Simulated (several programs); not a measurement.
## CsI (Fm-3m) from semi-empirical methods to plane-wave DFT

An 8-atom cell of CsI (Fm-3m) from a materials database, relaxed with r2SCAN in the unnamed code, was computed with several methods. The symmetry is Fm-3m (No. 225, cubic); conventional cell a = 7.786 Å, 58.99 Å³ an atom. Around Cs lie 6 I at 3.89 Å; around I lie 6 Cs at 3.89 Å. The values are computed, spin-unpolarised, and not measurements.

```xyz
8
Lattice="11.0114 0.0000 0.0000 0.0000 5.5049 0.0000 0.0000 0.0000 7.7859" Properties=species:S:1:pos:R:3 pbc="T T T"
Cs    1.3768    1.3762    1.9464
Cs    6.8826    1.3762    1.9465
Cs    9.6346    4.1287    5.8395
Cs    4.1289    4.1287    5.8394
I     1.3759    1.3762    5.8393
I     6.8817    1.3762    5.8395
I     9.6355    4.1287    1.9465
I     4.1298    4.1287    1.9464
```

Gaps and times are for a single point on this cell; volume and bulk modulus come from each method's own relaxation or energy curve at fixed shape. Times are rough, from shared hosts (Arm Neoverse V2). A dagger marks a closed or tiny gap in a crystal that DFT finds insulating: a failure of the method or a wrong SCF state. A star marks a curve whose lowest point is an end point. PM6 (MOPAC), PM7 (MOPAC), GFN1-xTB (tblite), GFN2-xTB (tblite) treat a cluster of cells at its zone centre, which samples few k points: where these miss a band edge, the gap comes out too large for that reason alone. Gaps from k meshes are read at a limited set of points (mesh, symmetry points, PBE's band edges), so each method's own least gap may be somewhat smaller. Force fields have no electrons; where one was fitted to this phase, its volume and modulus reflect the fit. xTB and the PM methods were fitted mostly to molecules, and can miss a solid's gap by electronvolts. Minimal bases can be far off for gaps. Times of the plane-wave rungs are withheld (a dash), since they come from other jobs, hosts and meshes; the meshes of hybrids and Hartree-Fock don't converge their gaps to the digits shown. d marks a direct gap, i an indirect one (no mark: not told apart), a dash a value that wasn't computed or didn't pass its checks.

```json
{"method": "ffield.eim (LAMMPS)", "kind": "force field", "gap (eV)": "–", "own volume (Å³/atom)": "–", "bulk modulus (GPa)": "–", "atoms computed": "8", "processor time": "–"}
{"method": "PM7 (MOPAC)", "kind": "semi-empirical", "gap (eV)": "9.70", "own volume (Å³/atom)": "–", "bulk modulus (GPa)": "–", "atoms computed": "cluster", "processor time": "–"}
{"method": "PM6 (MOPAC)", "kind": "semi-empirical", "gap (eV)": "9.31", "own volume (Å³/atom)": "–", "bulk modulus (GPa)": "–", "atoms computed": "cluster", "processor time": "–"}
{"method": "GFN1-xTB (tblite)", "kind": "tight binding", "gap (eV)": "0.09†", "own volume (Å³/atom)": "–", "bulk modulus (GPa)": "–", "atoms computed": "cluster", "processor time": "–"}
{"method": "GFN2-xTB (tblite)", "kind": "tight binding", "gap (eV)": "7.96", "own volume (Å³/atom)": "–", "bulk modulus (GPa)": "–", "atoms computed": "cluster", "processor time": "–"}
{"method": "light PBE (260 eV, its own mesh)", "kind": "light plane-wave", "gap (eV)": "3.91 d", "own volume (Å³/atom)": "–", "bulk modulus (GPa)": "–", "atoms computed": "8", "processor time": "7.5 s"}
{"method": "PBE/SZV (CP2K)", "kind": "small basis", "gap (eV)": "3.18 d", "own volume (Å³/atom)": "64.42*", "bulk modulus (GPa)": "–", "atoms computed": "8", "processor time": "–"}
{"method": "PBE/DZVP (CP2K)", "kind": "small basis", "gap (eV)": "3.89 d", "own volume (Å³/atom)": "60.81", "bulk modulus (GPa)": "9", "atoms computed": "8", "processor time": "–"}
{"method": "PBE", "kind": "semilocal", "gap (eV)": "3.93 d", "own volume (Å³/atom)": "60.60", "bulk modulus (GPa)": "8", "atoms computed": "8", "processor time": "–"}
{"method": "r2SCAN", "kind": "semilocal", "gap (eV)": "4.48 d", "own volume (Å³/atom)": "58.99", "bulk modulus (GPa)": "10", "atoms computed": "8", "processor time": "–"}
{"method": "PBE+SOC", "kind": "semilocal", "gap (eV)": "3.61 d", "own volume (Å³/atom)": "–", "bulk modulus (GPa)": "–", "atoms computed": "8", "processor time": "–"}
{"method": "PBE0", "kind": "hybrid", "gap (eV)": "5.59 d", "own volume (Å³/atom)": "–", "bulk modulus (GPa)": "–", "atoms computed": "8", "processor time": "–"}
{"method": "HSE06", "kind": "hybrid", "gap (eV)": "4.89 d", "own volume (Å³/atom)": "–", "bulk modulus (GPa)": "–", "atoms computed": "8", "processor time": "–"}
```

Against HSE06 (4.89 eV) and with closed or daggered gaps left aside, the nearest gap at the points sampled is that of r2SCAN (-0.41 eV) and the farthest that of PM7 (MOPAC) (+4.82 eV). HSE06 is only a yardstick of convenience: for gaps this wide it usually falls short of measured ones, so a larger value can be the better one.

Volumes against r2SCAN's: PBE/DZVP (CP2K) +3.1 %, PBE +2.7 %.

Runs without a result: GLLB-SC (GPAW) (single point).

Only the rows marked +SOC include spin-orbit coupling.
